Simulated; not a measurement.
Crystal: TiSe2.

```xyz
3
Lattice="3.5360 0.0000 0.0000 -1.7680 3.0623 0.0000 0.0000 0.0000 6.0040" Properties=species:S:1:pos:R:3 pbc="T T T"
Se    1.7680    1.0208    4.4718
Se    0.0000    2.0415    1.5322
Ti    0.0000    0.0000    0.0000
```

Base run:

| Property | Result |
| --- | --- |
| Program | unnamed code |
| Functional | PBE |
| Potentials or basis | built-in PAW |
| Cutoff | 420 eV (not typed: the program's choice for these potentials) |
| k mesh | 12 × 12 × 6 |
| Occupations | fermi-dirac, width 0.05 eV |
| Spin | no spin polarisation |

Its results: band gap on the k mesh none (metal or under the smearing width); pressure 1.5 GPa; largest force 0.068 eV/Å.

Task: The run is repeated on the same cell with these changes: functional from PBE to HSE06; k mesh from 12 × 12 × 6 to 5 × 5 × 3. What comes out?

Result: Band gap on the k mesh none (metal or under the smearing width); pressure 0.2 GPa; largest force 0.286 eV/Å.

Several settings changed at once, so the effect can't be laid on one alone.

Caveats: some runs use coarse meshes; this functional lacks dispersion, which binds the layers, so the pressure and a relaxed spacing across them are unreliable; the PAW data sets come from PBE, with cores solved anew for the run's functional, which leaves a small shift of forces and pressure (some runs); the thresholds are loose for stress (some runs).

Wall times with 3 atoms in the input: PBE single point, 6.2 s; HSE06 band structure, 4.1 min. They ran on 2 threads of Arm Neoverse V1. Launch command of the longer: `dft run input.yaml --threads 2 --pin off --max-ram 5632MiB --backend cpu --events-out ev --progress --plain --runs-dir out`. Each time covers all that its run computed. The hosts were shared, so the times are rough. The program was a development build.
